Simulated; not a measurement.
NaCl:

```
CELL_PARAMETERS angstrom
0.00000 2.79406 2.79406
2.79406 0.00000 2.79406
2.79406 2.79406 0.00000
ATOMIC_POSITIONS crystal
Cl 0.50000 0.50000 0.50000
Na 0.00000 0.00000 0.00000
```

The cell is a database's computed one.

Base run:

| Quantity | Value |
| --- | --- |
| Program | unnamed code |
| Functional | revPBE |
| Potentials or basis | all-electron LAPW, scalar-relativistic |
| Cutoff | 169 eV (chosen from the basis error) |
| Basis error allowed | 0.001 eV/atom |
| k mesh | 8 × 8 × 8 |
| Occupations | fermi-dirac, width 0.05 eV |
| Spin | no spin polarisation |

Its results: band gap on the k mesh 5.49 eV, direct; pressure 3.3 GPa.

Task: After a change of settings the same cell gave: band gap on the k mesh 5.22 eV, direct; pressure 1.6 GPa. Which change was it?
A. functional from revPBE to PBEsol
B. functional from revPBE to r2SCAN
C. functional from revPBE to PBE; occupations from fermi-dirac, width 0.05 eV to gaussian, width 0.05 eV
D. functional from revPBE to PBEsol; occupations from fermi-dirac, width 0.05 eV to gaussian, width 0.02 eV

Result: C.

Wall-clock times with 2 atoms in the input: PBEsol single point, 2.8 s; PBE single point, 2.9 s; PBEsol band structure, 4 s; revPBE band structure, 5 s; r2SCAN band structure, 7.4 s. They ran on one thread of Arm Neoverse V1 or Arm Neoverse V2. This isn't a like-for-like benchmark. The hosts were shared, and the program was a development build.
